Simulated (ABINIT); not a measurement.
Crystal: MgAu.

```
CELL_PARAMETERS angstrom
3.25900 0.00000 0.00000
0.00000 3.25900 0.00000
0.00000 0.00000 3.25900
ATOMIC_POSITIONS crystal
Au 0.00000 0.00000 0.00000
Mg 0.50000 0.50000 0.50000
```

Base run:

| Property | Result |
| --- | --- |
| Program | ABINIT 10.8.3 (patched build) |
| Functional | PBEsol |
| Potentials or basis | PseudoDojo NC SR PBEsol v0.4.1 standard |
| Cutoff | 1034 eV |
| k mesh | 6 × 6 × 6 |
| Occupations | fermi-dirac, width 0.05 eV |
| Spin | no spin polarisation |

Its results: band gap on the k mesh none (metal or under the smearing width); pressure -0.2 GPa.

Question: The run is repeated on the same cell with these changes: functional from PBEsol to LDA; potentials or basis from PseudoDojo NC SR PBEsol v0.4.1 standard to PseudoDojo NC SR LDA v0.4.1 standard; cutoff from 1034 eV to 1088 eV. What comes out?

Answer: Band gap on the k mesh none (metal or under the smearing width); pressure -3.2 GPa.

Not every run made on this cell is shown here.

Wall times with 2 atoms in the input: LDA single point, 26 s on one thread of Arm Neoverse V1; PBEsol single point, 63 s on one thread of Intel Xeon at 2.5 GHz (Skylake/Cascade Lake). Launch command: `abinit run.abi > log 2>&1`. This isn't a like-for-like benchmark. The hosts were shared, so the times are rough.
